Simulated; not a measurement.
# KCl: a single-point run

The task is a single-point run on KCl. The structure is shown as the input types it.

Computed with an electronic-structure code (density functional or hybrid calculation with the settings of its input, plane waves (as first typed), unless a step's input says otherwise).

2 further runs of the same task are left out: 1 for a known fault of the program, 1 that didn't finish.

## (1) Starting point

It takes space group Fm-3m (No. 225, cubic). The conventional cell has a = 6.290 Å, b = 6.290 Å, c = 6.290 Å, α = 90.00°, β = 90.00°, γ = 90.00°. K (site symmetry m-3m) has 6 Cl at 3.14 Å as nearest neighbours. Around Cl (site symmetry m-3m) lie 6 K at 3.14 Å.

As a file:

```cif
data_structure
_symmetry_space_group_name_H-M 'Fm-3m'
_symmetry_Int_Tables_number 225
_cell_length_a 6.2897
_cell_length_b 6.2897
_cell_length_c 6.2897
_cell_angle_alpha 90.000
_cell_angle_beta 90.000
_cell_angle_gamma 90.000
_cell_volume 248.82
loop_
_atom_site_label
_atom_site_type_symbol
_atom_site_symmetry_multiplicity
_atom_site_Wyckoff_symbol
_atom_site_fract_x
_atom_site_fract_y
_atom_site_fract_z
_atom_site_occupancy
K1 K 4 a 0.00000 0.00000 0.00000 1
Cl1 Cl 4 b 0.50000 0.00000 0.00000 1
```

## (2) The calculation

input.yaml reads:

```yaml
crystal:
  lattice:
    - [0.0, 3.1448471156, 3.1448471156]
    - [3.1448471156, 0.0, 3.1448471156]
    - [3.1448471156, 3.1448471156, 0.0]
  atoms:
    - { symbol: K, position: [0.0, 0.0, 0.0] }
    - { symbol: Cl, position: [0.5, 0.5, 0.5] }
kpoints:
  mp_grid: { grid: [6, 6, 6] }
hamiltonian:
  xc: pbe
scf:
  occupations: { method: fixed }
  n_extra_bands: 4
  max_iter: 50
output:
  forces: true
  stress: true
  eigenvalues: true
basis:
  ecutwfc: 120
```

Command:

```console
> dft run input.yaml --threads 4 --pin off --max-ram 3686MiB --backend cpu --events-out ev --progress --plain --runs-dir out
```

**Question.** How will this run end, and is anything wrong with its input?

This run ends as converged, with warnings (cutoff below recommended). Its log warns: «basis.ecutwfc = 120 eV is below the records' recommended 420 eV ...»

Look at the input: basis.ecutwfc is 120. The basis cutoff is far too low: the plane waves can't represent the orbitals near the cores. The potentials' recommended cutoff is 420 eV.

Run again and compare: delete basis.ecutwfc (the default then holds).

Run times: of two timed runs behind this (inputs of 2 atoms), the shorter needed 0.33 s of wall time and the longer 0.6 s, on 4 threads (processor not recorded). For example: PBE single point, 0.6 s. The program was a development build.
